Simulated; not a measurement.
The system is YNi2P2.

```
Y Ni P
1.0
    -1.92950    1.92950    4.66600
     1.92950   -1.92950    4.66600
     1.92950    1.92950   -4.66600
Y Ni P
1 2 2
Direct
  0.00000 0.00000 0.00000
  0.25000 0.75000 0.50000
  0.75000 0.25000 0.50000
  0.62500 0.62500 0.00000
  0.37500 0.37500 0.00000
```

| Quantity | Value |
| --- | --- |
| Program | unnamed code |
| Task | relaxation of cell and atoms |
| Functional | LDA |
| Potentials or basis | built-in PAW |
| Cutoff | 420 eV (not typed: the program's choice for these potentials) |
| k mesh | 7 × 7 × 7 |
| Occupations | fermi-dirac, width 0.05 eV |
| Spin | collinear spin, ferromagnetic start |
| Starting moments | [0.0, 1.0, 1.0, 0.0, 0.0] μB |

At the start: volume 13.90 Å³/atom.

Question: Where does the relaxation end?

Answer: It ends after 6 steps and the volume is 13.31 Å³/atom (-4.2 %); space group I4/mmm (No. 139, to 0.05 Å); moment 0.00 μB per cell.

The path:
```tsv
step	energy change (eV)	largest force (eV/Å)	volume (Å³)
1	0.0000	0.0739	69.49
2	-0.0626	0.0719	67.14
3	-0.0659	0.0288	66.51
4	-0.0659	0.0126	66.55
5	-0.0659	0.0004	66.56
6	-0.0649	0.0002	66.56
```

Final structure:
```xyz
5
Lattice="-1.8992 1.8992 4.6129 1.8992 -1.8992 4.6129 1.8992 1.8992 -4.6129" Properties=species:S:1:pos:R:3 pbc="T T T"
Y     0.0000    0.0000    0.0000
Ni    1.8992    0.0000    2.3065
Ni    0.0000    1.8992    2.3065
P     0.0000    0.0000    5.7568
P     0.0000    0.0000    3.4690
```

Caveat: the plane-wave basis is chosen anew once the cell has moved, so the energies of steps on either side of that aren't comparable; the PAW data sets come from PBE, with cores solved anew for the run's functional, which leaves a small shift of forces and pressure; the starting moments weren't kept.

The LDA cell relaxation behind this (5 atoms in its input) took 51 s of wall time on 2 threads of Arm Neoverse V1, with a peak memory of 0.5 GiB. The command was `dft run input.yaml --threads 2 --pin off --max-ram 5632MiB --backend cpu --events-out ev --progress --plain --runs-dir out`. The host was shared, and the program was a development build.
